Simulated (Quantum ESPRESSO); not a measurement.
# FeSi2 (Linzhiite) (P4/mmm) in Quantum ESPRESSO: convergence with number of bands

Aim: find how far number of bands must go before the results for FeSi2 (Linzhiite) settle, at PBE. This setting moves, with any that are tied to it; all else stays.

Everything below comes from runs of Quantum ESPRESSO 7.5. Logs are shortened: lines on timing, memory, paths and dates and some standing lists are left out, and cuts for length are marked.

### 1 Starting point

It takes space group P4/mmm (No. 123, tetragonal). The conventional cell has a = 2.684 Å, b = 2.684 Å, c = 5.128 Å, α = 90.00°, β = 90.00°, γ = 90.00°. Fe (site symmetry 4/mmm) has 8 Si at 2.35 Å and 4 Fe at 2.68 Å as nearest neighbours. Si (site symmetry 4mm) has 4 Fe at 2.35 Å and 5 Si at 2.36 to 2.68 Å as nearest neighbours.

### 2 With number of bands 18

File pw.in:

```
&CONTROL
  calculation = 'scf'
  prefix = 'pwscf'
  outdir = './tmp'
  pseudo_dir = './pseudo'
  tprnfor = .true.
  tstress = .true.
  disk_io = 'nowf'
/
&SYSTEM
  ibrav = 0
  nat = 3
  ntyp = 2
  ecutwfc = 70
  nbnd = 18
  occupations = 'smearing'
  smearing = 'gaussian'
  degauss = 0.00999582
  nspin = 2
  starting_magnetization(1) = 0.1875
  starting_magnetization(2) = 0
/
&ELECTRONS
  conv_thr = 6d-10
  electron_maxstep = 120
  mixing_beta = 0.3
/
ATOMIC_SPECIES
Fe    55.8450 26_Fe_16_2.0_2.5_pbe_n_v1.0.upf
Si    28.0850 14_Si_4_1.9_1.9_pbe_n_v1.0.upf
CELL_PARAMETERS angstrom
   2.6840000000    0.0000000000    0.0000000000
   0.0000000000    2.6840000000    0.0000000000
   0.0000000000    0.0000000000    5.1280000000
ATOMIC_POSITIONS crystal
Fe     0.0000000000    0.0000000000    0.0000000000
Si     0.5000000000    0.5000000000    0.7300000000
Si     0.5000000000    0.5000000000    0.2700000000
K_POINTS automatic
10 10 5 0 0 0
```

Potentials or basis: SPMS 1.0 PBE.

Command:

```console
OMP_NUM_THREADS=1 pw.x -in pw.in > pw.out
```

pw.out:

```text
This program is part of the open-source Quantum ESPRESSO suite
     for quantum simulation of materials; please cite
         "P. Giannozzi et al., J. Phys.:Condens. Matter 21 395502 (2009);
         "P. Giannozzi et al., J. Phys.:Condens. Matter 29 465901 (2017);
         "P. Giannozzi et al., J. Chem. Phys. 152 154105 (2020);
     in publications or presentations arising from this work. More details at

     Message from routine setup:
     using ibrav=0 with symmetry is DISCOURAGED, use correct ibrav instead

     G-vector sticks info
     --------------------
     sticks:   dense  smooth     PW     G-vecs:    dense   smooth      PW
     Sum         577     577    177                19699    19699    3357

     Using Slab Decomposition

     bravais-lattice index     =            0
     lattice parameter (alat)  =       5.0720  a.u.
     unit-cell volume          =     249.2927 (a.u.)^3
     number of atoms/cell      =            3
     number of atomic types    =            2
     number of electrons       =        24.00
     number of Kohn-Sham states=           18
     kinetic-energy cutoff     =      70.0000  Ry
     charge density cutoff     =     280.0000  Ry
     scf convergence threshold =      6.0E-10
     mixing beta               =       0.3000
     number of iterations used =            8  plain     mixing
     Exchange-correlation= PBE
                           (   1   4   3   4   0   0   0)

     celldm(1)=   5.072025  celldm(2)=   0.000000  celldm(3)=   0.000000
     celldm(4)=   0.000000  celldm(5)=   0.000000  celldm(6)=   0.000000

     crystal axes: (cart. coord. in units of alat)
               a(1) = (   1.000000   0.000000   0.000000 )
               a(2) = (   0.000000   1.000000   0.000000 )
               a(3) = (   0.000000   0.000000   1.910581 )

     reciprocal axes: (cart. coord. in units 2 pi/alat)
               b(1) = (  1.000000  0.000000  0.000000 )
               b(2) = (  0.000000  1.000000  0.000000 )
               b(3) = (  0.000000  0.000000  0.523401 )

     PseudoPot. # 1 for Fe read from file:
     26_Fe_16_2.0_2.5_pbe_n_v1.0.upf
     Pseudo is Norm-conserving + core correction, Zval = 16.0
     Generated using ONCVPSP code by D. R. Hamann
     Using radial grid of 1422 points,  6 beta functions with:
                l(1) =   0
                l(2) =   0
                l(3) =   1
                l(4) =   1
                l(5) =   2
                l(6) =   2

     PseudoPot. # 2 for Si read from file:
     14_Si_4_1.9_1.9_pbe_n_v1.0.upf
     Pseudo is Norm-conserving + core correction, Zval =  4.0
     Generated using ONCVPSP code by D. R. Hamann
     Using radial grid of 1524 points,  6 beta functions with:
                l(1) =   0
                l(2) =   0
                l(3) =   1
                l(4) =   1
                l(5) =   2
                l(6) =   2

     atomic species   valence    mass     pseudopotential
     Fe               16.00    55.84500     Fe( 1.00)
     Si                4.00    28.08500     Si( 1.00)

     Starting magnetic structure
     atomic species   magnetization
     Fe              0.188
     Si              0.000

     16 Sym. Ops., with inversion, found

   Cartesian axes

     site n.     atom                  positions (alat units)
         1        Fe     tau(   1) = (   0.0000000   0.0000000   0.0000000  )
         2        Si     tau(   2) = (   0.5000000   0.5000000   1.3947243  )
         3        Si     tau(   3) = (   0.5000000   0.5000000   0.5158569  )

     number of k points=    63  Gaussian smearing, width (Ry)=  0.0100
                       cart. coord. in units 2pi/alat
        k(    1) = (   0.0000000   0.0000000   0.0000000), wk =   0.0020000
        k(    2) = (   0.0000000   0.0000000   0.1046802), wk =   0.0040000
        k(    3) = (   0.0000000   0.0000000   0.2093604), wk =   0.0040000
        k(    4) = (   0.0000000   0.1000000   0.0000000), wk =   0.0080000
        k(    5) = (   0.0000000   0.1000000   0.1046802), wk =   0.0160000
        k(    6) = (   0.0000000   0.1000000   0.2093604), wk =   0.0160000
[... 55 lines left out ...]
        k(   62) = (  -0.5000000  -0.5000000   0.1046802), wk =   0.0040000
        k(   63) = (  -0.5000000  -0.5000000   0.2093604), wk =   0.0040000

     Dense  grid:    19699 G-vectors     FFT dimensions: (  27,  27,  54)

     Generating pointlists ...
     new r_m :   0.3611 (alat units)  1.8313 (a.u.) for type    1
     new r_m :   0.3611 (alat units)  1.8313 (a.u.) for type    2

     Initial potential from superposition of free atoms

     starting charge      23.9984, renormalised to      24.0000
     Starting wfcs are   18 randomized atomic wfcs

     Self-consistent Calculation

     iteration #  1     ecut=    70.00 Ry     beta= 0.30
     Davidson diagonalization with overlap
     ethr =  1.00E-02,  avg # of iterations =  5.2

     total energy              =    -250.89101124 Ry
     estimated scf accuracy    <       0.86930398 Ry

     total magnetization       =     0.91 Bohr mag/cell
     absolute magnetization    =     1.19 Bohr mag/cell

     iteration #  2     ecut=    70.00 Ry     beta= 0.30
     Davidson diagonalization with overlap
     ethr =  3.62E-03,  avg # of iterations =  2.1

     total energy              =    -250.99853794 Ry
     estimated scf accuracy    <       1.39238959 Ry

     total magnetization       =     0.98 Bohr mag/cell
     absolute magnetization    =     1.36 Bohr mag/cell

     iteration #  3     ecut=    70.00 Ry     beta= 0.30
     Davidson diagonalization with overlap
     ethr =  3.62E-03,  avg # of iterations =  1.3

     total energy              =    -251.16130594 Ry
     estimated scf accuracy    <       0.05667839 Ry

     total magnetization       =     0.84 Bohr mag/cell
     absolute magnetization    =     1.24 Bohr mag/cell

     iteration #  4     ecut=    70.00 Ry     beta= 0.30
     Davidson diagonalization with overlap
     ethr =  2.36E-04,  avg # of iterations =  3.0

     total energy              =    -251.17849060 Ry
     estimated scf accuracy    <       0.01602338 Ry

     total magnetization       =     0.38 Bohr mag/cell
     absolute magnetization    =     0.78 Bohr mag/cell

     iteration #  5     ecut=    70.00 Ry     beta= 0.30
     Davidson diagonalization with overlap
     ethr =  6.68E-05,  avg # of iterations =  2.0

     total energy              =    -251.18016295 Ry
     estimated scf accuracy    <       0.01220904 Ry

     total magnetization       =     0.36 Bohr mag/cell
     absolute magnetization    =     0.75 Bohr mag/cell

     iteration #  6     ecut=    70.00 Ry     beta= 0.30
     Davidson diagonalization with overlap
     ethr =  5.09E-05,  avg # of iterations =  2.0

     total energy              =    -251.18373228 Ry
     estimated scf accuracy    <       0.00345015 Ry

     total magnetization       =     0.21 Bohr mag/cell
     absolute magnetization    =     0.49 Bohr mag/cell

     iteration #  7     ecut=    70.00 Ry     beta= 0.30
     Davidson diagonalization with overlap
     ethr =  1.44E-05,  avg # of iterations =  2.2

     total energy              =    -251.18387680 Ry
     estimated scf accuracy    <       0.00210234 Ry

     total magnetization       =     0.19 Bohr mag/cell
     absolute magnetization    =     0.42 Bohr mag/cell
[... 68 lines left out ...]
     total magnetization       =     0.11 Bohr mag/cell
     absolute magnetization    =     0.15 Bohr mag/cell

     iteration # 15     ecut=    70.00 Ry     beta= 0.30
     Davidson diagonalization with overlap
     ethr =  4.48E-09,  avg # of iterations =  2.5

     total energy              =    -251.18543147 Ry
     estimated scf accuracy    <       0.00000039 Ry

     total magnetization       =     0.10 Bohr mag/cell
     absolute magnetization    =     0.14 Bohr mag/cell

     iteration # 16     ecut=    70.00 Ry     beta= 0.30
     Davidson diagonalization with overlap
     ethr =  1.62E-09,  avg # of iterations =  3.1

     total energy              =    -251.18543566 Ry
     estimated scf accuracy    <       0.00000003 Ry

     total magnetization       =     0.10 Bohr mag/cell
     absolute magnetization    =     0.13 Bohr mag/cell

     iteration # 17     ecut=    70.00 Ry     beta= 0.30
     Davidson diagonalization with overlap
     ethr =  1.38E-10,  avg # of iterations =  2.7

     total energy              =    -251.18543578 Ry
     estimated scf accuracy    <          2.7E-09 Ry

     total magnetization       =     0.10 Bohr mag/cell
     absolute magnetization    =     0.13 Bohr mag/cell

     iteration # 18     ecut=    70.00 Ry     beta= 0.30
     Davidson diagonalization with overlap
     ethr =  1.11E-11,  avg # of iterations =  2.7

     total energy              =    -251.18543574 Ry
     estimated scf accuracy    <       0.00000001 Ry

     total magnetization       =     0.10 Bohr mag/cell
     absolute magnetization    =     0.13 Bohr mag/cell

     iteration # 19     ecut=    70.00 Ry     beta= 0.30
     Davidson diagonalization with overlap
     ethr =  1.11E-11,  avg # of iterations =  3.6

     Magnetic moment per site  (integrated on atomic sphere of radius R)
     atom   1 (R=0.361)  charge= 14.4611  magn=  0.1056
     atom   2 (R=0.361)  charge=  1.8433  magn= -0.0030
     atom   3 (R=0.361)  charge=  1.8433  magn= -0.0030

     End of self-consistent calculation

     Number of k-points >= 100: set verbosity='high' to print the bands.

     the Fermi energy is    14.7823 ev

!    total energy              =    -251.18543579 Ry
     estimated scf accuracy    <          4.8E-10 Ry
     smearing contrib. (-TS)   =      -0.00070808 Ry
     internal energy E=F+TS    =    -251.18472771 Ry

     The total energy is F=E-TS. E is the sum of the following terms:
     one-electron contribution =    -173.55683843 Ry
     hartree contribution      =      98.82397634 Ry
     xc contribution           =     -37.67876615 Ry
     ewald contribution        =    -138.77309946 Ry

     total magnetization       =     0.10 Bohr mag/cell
     absolute magnetization    =     0.13 Bohr mag/cell

     convergence has been achieved in  19 iterations

     Forces acting on atoms (cartesian axes, Ry/au):

     atom    1 type  1   force =     0.00000000    0.00000000    0.00000000
     atom    2 type  2   force =     0.00000000    0.00000000   -0.01650943
     atom    3 type  2   force =     0.00000000    0.00000000    0.01650943

     Total force =     0.023348     Total SCF correction =     0.000011

     Computing stress (Cartesian axis) and pressure

          total   stress  (Ry/bohr**3)                   (kbar)     P=       31.47
   0.00025969   0.00000000   0.00000000           38.20        0.00        0.00
   0.00000000   0.00025969   0.00000000            0.00       38.20        0.00
   0.00000000   0.00000000   0.00012232            0.00        0.00       17.99

=------------------------------------------------------------------------------=
   JOB DONE.
=------------------------------------------------------------------------------=
```

It took 2.5 min on 1 thread of Arm Neoverse V1, shared host; peak memory 0.13 GiB.

Results:

| Item | Value |
| --- | --- |
| Free energy | -3417.5520 eV |
| Pressure | 3.1 GPa |
| Largest force | 0.424 eV/Å |
| Band gap on the k mesh | none (metal or under the smearing width) |
| Net moment | 0.10 μB per cell |
| Absolute moment | 0.13 μB per cell |
| Site moments | Fe +0.11; Si -0.00 μB |
| Valence electrons inside the program's atomic spheres | Fe 14.46; Si 1.84 |

### 3 With number of bands 19

Changes to pw.in since step 2:

```diff
@@ -14,3 +14,3 @@
   ecutwfc = 70
-  nbnd = 18
+  nbnd = 19
   occupations = 'smearing'
```

Potentials or basis: SPMS 1.0 PBE.

Command:

```console
OMP_NUM_THREADS=1 pw.x -in pw.in > pw.out
```

It took 2.7 min on 1 thread of Arm Neoverse V1, shared host; peak memory 0.14 GiB.

What came out:

```
Free energy                                           : -3417.5520 eV
Pressure                                              : 3.2 GPa
Largest force                                         : 0.424 eV/Å
Band gap on the k mesh                                : none (metal or under the smearing width)
Net moment                                            : 0.10 μB per cell
Absolute moment                                       : 0.13 μB per cell
Site moments                                          : Fe +0.11; Si -0.00 μB
Valence electrons inside the program's atomic spheres : Fe 14.46; Si 1.84
```

### 4 With number of bands 20

Changes to pw.in since step 3:

```diff
@@ -14,3 +14,3 @@
   ecutwfc = 70
-  nbnd = 19
+  nbnd = 20
   occupations = 'smearing'
```

Command:

```console
OMP_NUM_THREADS=1 pw.x -in pw.in > pw.out
```

Run time: 2.7 min. Hardware: 1 thread of Arm Neoverse V1, shared host; peak memory 0.14 GiB.

What came out:

```yaml
Free_energy: -3417.5520 eV
Pressure: 3.2 GPa
Largest_force: 0.424 eV/Å
Band_gap_on_the_k_mesh: none (metal or under the smearing width)
Net_moment: 0.10 μB per cell
Absolute_moment: 0.13 μB per cell
Site_moments: Fe +0.11; Si -0.00 μB
Valence_electrons_inside_the_program's_atomic_spheres: Fe 14.46; Si 1.84
```

### 5 With number of bands 22

Changes to pw.in since step 4:

```diff
@@ -14,3 +14,3 @@
   ecutwfc = 70
-  nbnd = 20
+  nbnd = 22
   occupations = 'smearing'
```

Command:

```console
OMP_NUM_THREADS=1 pw.x -in pw.in > pw.out
```

Run time: 2.6 min. Hardware: 1 thread of Arm Neoverse V1, shared host; peak memory 0.16 GiB.

It converged, with:

```yaml
Free_energy: -3417.5520 eV
Pressure: 3.2 GPa
Largest_force: 0.424 eV/Å
Band_gap_on_the_k_mesh: none (metal or under the smearing width)
Net_moment: 0.10 μB per cell
Absolute_moment: 0.13 μB per cell
Site_moments: Fe +0.11; Si -0.00 μB
Valence_electrons_inside_the_program's_atomic_spheres: Fe 14.46; Si 1.84
```

### 6 With number of bands 26

Changes to pw.in since step 5:

```diff
@@ -14,3 +14,3 @@
   ecutwfc = 70
-  nbnd = 22
+  nbnd = 26
   occupations = 'smearing'
```

Potentials or basis: SPMS 1.0 PBE.

Command:

```console
OMP_NUM_THREADS=1 pw.x -in pw.in > pw.out
```

Run time: 3.3 min. Hardware: 1 thread of Arm Neoverse V1, shared host; peak memory 0.17 GiB.

It converged, with:

| Property | Result |
| --- | --- |
| Free energy | -3417.5520 eV |
| Pressure | 3.2 GPa |
| Largest force | 0.424 eV/Å |
| Band gap on the k mesh | none (metal or under the smearing width) |
| Net moment | 0.10 μB per cell |
| Absolute moment | 0.13 μB per cell |
| Site moments | Fe +0.11; Si -0.00 μB |
| Valence electrons inside the program's atomic spheres | Fe 14.46; Si 1.84 |

### 7 With number of bands 34

Changes to pw.in since step 6:

```diff
@@ -14,3 +14,3 @@
   ecutwfc = 70
-  nbnd = 26
+  nbnd = 34
   occupations = 'smearing'
```

Command:

```console
OMP_NUM_THREADS=1 pw.x -in pw.in > pw.out
```

Wall time 4.5 min (1 thread of Arm Neoverse V1, shared host); peak memory 0.2 GiB.

It converged, with:

```
Free energy                                           : -3417.5520 eV
Pressure                                              : 3.2 GPa
Largest force                                         : 0.424 eV/Å
Band gap on the k mesh                                : none (metal or under the smearing width)
Net moment                                            : 0.10 μB per cell
Absolute moment                                       : 0.13 μB per cell
Site moments                                          : Fe +0.11; Si -0.00 μB
Valence electrons inside the program's atomic spheres : Fe 14.46; Si 1.84
```

### 8 Summary

```tsv
number of bands	energy less the tightest run, at zero smearing (meV/atom)	SCF cycles	CPU time (s)	peak memory (GiB)
18	0.00	19	150	0.13
19	0.00	19	160	0.14
20	0.00	19	160	0.14
22	0.00	17	160	0.16
26	0.00	18	200	0.17
34	0.00	19	270	0.2
```

Against the tightest run, the energy stays within 1 meV/atom from 18 on. The tightest run that finished is the yardstick and may itself not be fully converged.
